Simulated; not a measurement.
**NbC (Niobocarbide) under changes of volume**

One of the cells (11.158 Å³/atom); the others are scaled copies at fixed shape and fractional positions:

```
Nb C
1.0
     0.00000    2.23455    2.23455
     2.23455    0.00000    2.23455
     2.23455    2.23455    0.00000
Nb C
1 1
Direct
  0.00000 0.00000 0.00000
  0.50000 0.50000 0.50000
```

| Quantity | Value |
| --- | --- |
| Program | unnamed code |
| Functional | PBE |
| Potentials or basis | built-in PAW |
| Cutoff | 420 eV (not typed: the program's choice for these potentials) |
| k mesh | 10 × 10 × 10 |
| Occupations | fermi-dirac, width 0.05 eV |
| Spin | no spin polarisation |

```csv
volume (Å³/atom),energy over the lowest point (meV/atom),pressure (GPa)
10.488,57.23,25.3
10.711,?,?
10.934,9.11,9.8
11.158,0.17,3.2
11.381,0.00,-2.8
11.604,7.72,-8.2
11.827,22.57,-13.0
```

Q: What does the run at 10.711 Å³/atom give?

A: Energy over the lowest point 27.78 meV/atom; pressure 17.1 GPa.

Worked out: A Birch-Murnaghan fit of order 3 (a polynomial in V^(-2/3)) to the other rows has its minimum at 11.27 Å³/atom with B0 = V·E''(V) = 301 GPa and B' = 4.3. It gives 27.78 meV/atom at 10.711 Å³/atom, against the run's 27.78, and -dE/dV = 17.1 GPa, against 17.1.

Energies are extrapolated to zero smearing.

Run times: 7 timed runs behind this (PBE single point; inputs of 2 atoms) took 0.82 to 1.5 s of wall time each (median 1 s), on one thread of Intel Xeon at 2.3 GHz. Launch command: `dft run input.yaml --threads 1 --pin off --max-ram 3584MiB --backend cpu --events-out ev --progress --plain --runs-dir out`. The hosts were shared, and the program was a development build.
